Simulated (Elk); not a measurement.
The geometry is COD entry 1538573, unchecked; take it as a test cell.

Elk input for YbS and its output.

Theory: Elk 11.2.3 with local patches, DFT, PBE, all-electron APW+lo, Dirac cores, scalar-relativistic bands. Elk works in atomic units (hartree, bohr). Against the base run: k mesh [2, 2, 2].

```
tasks
  0
  110
  115

xctype
  20

rgkmax
  8.0

gmaxvr
  16.0

lmaxapw
  10

lmaxo
  8

lmaxi
  3

nrmtscf
  2.0

nempty
  8

epspot
  1e-06

epsengy
  1e-05

maxscl
  120

hmaxvr
  6.0

swidth
  0.001

tforce
  .true.

sppath
  './'

avec
  0.00000000000 5.36398760475 5.36398760475
  5.36398760475 0.00000000000 5.36398760475
  5.36398760475 5.36398760475 0.00000000000

atoms
  2
  'Yb.in'
  1
  0.500000000000 0.500000000000 0.500000000000   0.000 0.000 0.000
  'S.in'
  1
  0.000000000000 0.000000000000 0.000000000000   0.000 0.000 0.000

ngridk
  2 2 2
```

The last loops of INFO.OUT:

```


┌──────────────────┐
│ Loop number : 28 │
└──────────────────┘

Energies :
 Fermi                       :     0.23661069625309
 sum of occupied eigenvalues :     -8829.4231312726
 electron kinetic            :      16039.665237734
 core electron kinetic       :      15581.413633014
 Coulomb                     :     -30194.532566443
 Coulomb potential           :     -24450.433730743
 nuclear-nuclear             :     -1215.5392796457
 electron-nuclear            :     -33527.615544576
 Hartree                     :      4548.6222577784
 Madelung                    :     -17969.315701072
 xc potential                :     -418.65463826308
 exchange                    :     -315.59371790302
 correlation                 :     -4.7940981703734
 electron entropic           :    -0.10648038763671E-02
 total energy                :     -14475.256209587

Density of states at Fermi energy :    377.8203348
 (states/Hartree/unit cell)

Estimated indirect band gap :   0.1933498941E-03
 from k-point 1 to k-point 3
Estimated direct band gap   :   0.6132488697E-02
 at k-point 3

Charges :
 core                        :    56.00000000
 valence                     :    30.00000000
 interstitial                :    3.050323546
 muffin-tins (core leakage)
  species : 1 (Yb)
   atom 1                    :    68.31042310     (  0.7211672965E-06)
  species : 2 (S)
   atom 1                    :    14.63925335     (  0.7089413440E-04)
 total in muffin-tins        :    82.94967645
 total calculated charge     :    85.99970920
 total charge                :    86.00000000
 error                       :   0.2907987859E-03

RMS change in Kohn-Sham potential (target) :   0.8073683184E-07 (  0.1000000000E-05)
Absolute change in total energy (target)   :   0.2575461622E-05 (  0.1000000000E-04)

Convergence targets achieved

┌──────────────────┐
│ Loop number : 29 │
└──────────────────┘

Energies :
 Fermi                       :     0.23661069246672
 sum of occupied eigenvalues :     -8829.4231310565
 electron kinetic            :      16039.665224028
 core electron kinetic       :      15581.413633595
 Coulomb                     :     -30194.532552478
 Coulomb potential           :     -24450.433753967
 nuclear-nuclear             :     -1215.5392796457
 electron-nuclear            :     -33527.615493528
 Hartree                     :      4548.6222206960
 Madelung                    :     -17969.315675494
 xc potential                :     -418.65460111723
 exchange                    :     -315.59371688110
 correlation                 :     -4.7940981628581
 electron entropic           :    -0.10648040765570E-02
 total energy                :     -14475.256208298

Density of states at Fermi energy :    377.8204057
 (states/Hartree/unit cell)

Estimated indirect band gap :   0.1933435445E-03
 from k-point 1 to k-point 3
Estimated direct band gap   :   0.6132481812E-02
 at k-point 3

Charges :
 core                        :    56.00000000
 valence                     :    30.00000000
 interstitial                :    3.050323887
 muffin-tins (core leakage)
  species : 1 (Yb)
   atom 1                    :    68.31042279     (  0.7211697124E-06)
  species : 2 (S)
   atom 1                    :    14.63925333     (  0.7089413145E-04)
 total in muffin-tins        :    82.94967611
 total calculated charge     :    85.99970920
 total charge                :    86.00000000
 error                       :   0.2907987965E-03

┌──────────────────────────────┐
│ Self-consistent loop stopped │
└──────────────────────────────┘

Warning : forces by one radial function for each l from d on (see nxlo)

Wrote STATE.OUT

Warning : forces can be off the total's slope at a low rgkmax or by a GGA

Forces :
 species :    1 (Yb)
  atom :    1
   Hellmann-Feynman          :     0.00000000    0.00000000   -0.00000000
   IBS                       :    -0.00000000   -0.00000000    0.00000000
   total force               :    -0.00000000    0.00000000   -0.00000000
   total magnitude           :     0.00000000
 species :    2 (S)
  atom :    1
   Hellmann-Feynman          :    -0.00000000    0.00000000    0.00000000
   IBS                       :     0.00000000   -0.00000000   -0.00000000
   total force               :     0.00000000   -0.00000000    0.00000000
   total magnitude           :     0.00000000
```

Elk prints its gap estimates for metals too, where they mean nothing.

Where the f shell is localised, expect the real compound to differ from this run without U.

The Elk run behind this (2 atoms in its input) took 30 s of wall time on one thread (processor not recorded).
